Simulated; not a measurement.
YbSn$_{3}$: levels along high-symmetry lines

```
CELL_PARAMETERS angstrom
4.68300 0.00000 0.00000
0.00000 4.68300 0.00000
0.00000 0.00000 4.68300
ATOMIC_POSITIONS crystal
Yb 0.00000 0.00000 0.00000
Sn 0.00000 0.50000 0.50000
Sn 0.50000 0.00000 0.50000
Sn 0.50000 0.50000 0.00000
```

Atom numbers follow the list: Yb1, Sn2, Sn3, Sn4.

The cell is COD entry 1541075, as deposited and not checked against the literature; nothing was relaxed.

Where the f shell is localised, expect the real compound to differ from this run without U.

Spin–orbit coupling is left out, though it moves levels of the heavy atoms by tenths of an eV or more.

These are results of an electronic-structure code, DFT, PBE, all-electron LAPW, scalar-relativistic, not measurements.

Numerical set-up: a Γ-centred 9×9×9 k mesh, Fermi–Dirac smearing of 0.05 eV, basis error target 1 meV/atom, no spin polarisation.

Points in fractions of the reciprocal vectors of this cell: Γ (0, 0, 0), X (0, 0.5, 0), M (0.5, 0.5, 0), R (0.5, 0.5, 0.5). The path joins them by straight lines in the order Γ–X–M–Γ–R–X–R–M; legs that retrace an earlier one aren't tabulated. Energies are in eV from the Fermi level.

Metal or insulator at this level of theory?

No gap opens: metallic or semimetallic.

Tabulate bands 46 to 53, counted from the lowest band of the run, along the path.


```tsv
k (1/Å)	point	band 46	band 47	band 48	band 49	band 50	band 51	band 52	band 53
0.00	Γ	-0.53	-0.47	-0.47	-0.47	1.19	2.27	2.27	2.27
0.17		-0.53	-0.47	-0.47	-0.47	1.16	1.46	1.46	1.62
0.34		-0.53	-0.48	-0.48	-0.47	0.05	0.71	0.71	2.56
0.50		-0.54	-0.50	-0.50	-0.41	-0.40	0.26	0.26	1.64
0.67	X	-0.54	-0.51	-0.51	-0.46	0.06	0.11	0.11	0.85
0.84		-0.54	-0.51	-0.51	-0.44	-0.29	-0.04	1.05	1.30
1.01		-0.54	-0.52	-0.51	-0.43	-0.32	-0.06	1.27	1.73
1.17		-0.53	-0.52	-0.51	-0.47	-0.46	0.49	0.73	1.08
1.34	M	-0.62	-0.53	-0.53	-0.52	-0.51	0.20	0.91	0.91
1.58		-0.53	-0.52	-0.49	-0.46	-0.45	0.78	0.93	1.12
1.82		-0.54	-0.51	-0.48	-0.46	0.03	0.36	1.29	1.75
2.05		-0.53	-0.48	-0.47	-0.45	0.29	1.06	1.70	1.95
2.29	Γ	-0.53	-0.47	-0.47	-0.47	1.19	2.27	2.27	2.27
2.58		-0.54	-0.49	-0.45	-0.45	0.16	0.16	1.98	2.63
2.87		-0.56	-0.51	-0.49	-0.49	-0.28	0.74	0.74	2.54
3.16		-0.54	-0.52	-0.52	-0.51	-0.50	1.48	3.27	3.27
3.45	R	-0.54	-0.52	-0.52	-0.52	-0.50	0.40	4.20	4.20
3.69		-0.53	-0.52	-0.52	-0.52	-0.50	1.17	3.74	3.76
3.93		-0.53	-0.52	-0.52	-0.50	-0.46	1.32	1.99	2.58
4.16		-0.54	-0.51	-0.51	-0.45	-0.38	0.83	0.99	1.30
4.40	X	-0.54	-0.51	-0.51	-0.46	0.06	0.11	0.11	0.85
5.35	R	-0.54	-0.52	-0.52	-0.52	-0.50	0.40	4.20	4.20
5.52		-0.54	-0.52	-0.52	-0.52	-0.50	0.81	3.99	4.16
5.69		-0.53	-0.52	-0.52	-0.51	-0.50	1.71	3.07	3.07
5.85		-0.52	-0.52	-0.52	-0.51	-0.50	1.59	1.70	1.70
6.02	M	-0.62	-0.53	-0.53	-0.52	-0.51	0.20	0.91	0.91
```

Timing: the run behind this (4 atoms in its input) took 86 s (wall time) on one thread (processor not recorded). The program was a development build.
